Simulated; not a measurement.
A plane-wave DFT run (scalar-relativistic PAW potentials unless the input names others): input and command.

```yaml
crystal:
  lattice:
    - [4.1785105427, 0.7905290216, 0.7905290216]
    - [0.7905290216, 4.1785105427, 0.7905290216]
    - [0.7905290216, 0.7905290216, 4.1785105427]
  atoms:
    - { symbol: K, position: [0.0, 0.0, 0.0] }
    - { symbol: Br, position: [0.5, 0.5, 0.5] }
basis:
  ecutwfc: 420
kpoints:
  mp_grid: { grid: [6, 6, 6] }
hamiltonian:
  xc: pbe
scf:
  occupation: { method: gaussian, width: 0.05 }
  max_iter: 75
output:
  forces: true
  eigenvalues: true
  stress: true
```

```bash
dft run input.yaml --threads 1 --pin off --max-ram 1228MiB --backend cpu --events-out ev --progress --plain --runs-dir out
```

Q: What will the program do with this input?

A: The program refuses it, because of a misspelt key (the key scf.occupations typed as occupation). With the key spelt rightly it is accepted.

Abridged log:
```
Error: YAML parse error: error: line 16 column 3: unknown field `occupation`, expected one of max_iter, algorithm, n_extra_bands, self_checks, convergence, lower_state_search, omitted_lower_state_checks, lower_solution_reach, mixing, occupations, eigensolver, initial_density, exx
  --> <input>:16:3
   |
14 |   xc: pbe
15 | scf:
16 |   occupation: { method: gaussian, width: 0.05 }
   |   ^ unknown field `occupation`, expected one of max_iter, algorithm, n_extra_bands, self_checks, convergence, lower_state_search, omitted_lower_state_checks, lower_solution_reach, mixing, occupations, eigensolver, initial_density, exx
17 |   max_iter: 75
18 | output:
   |
```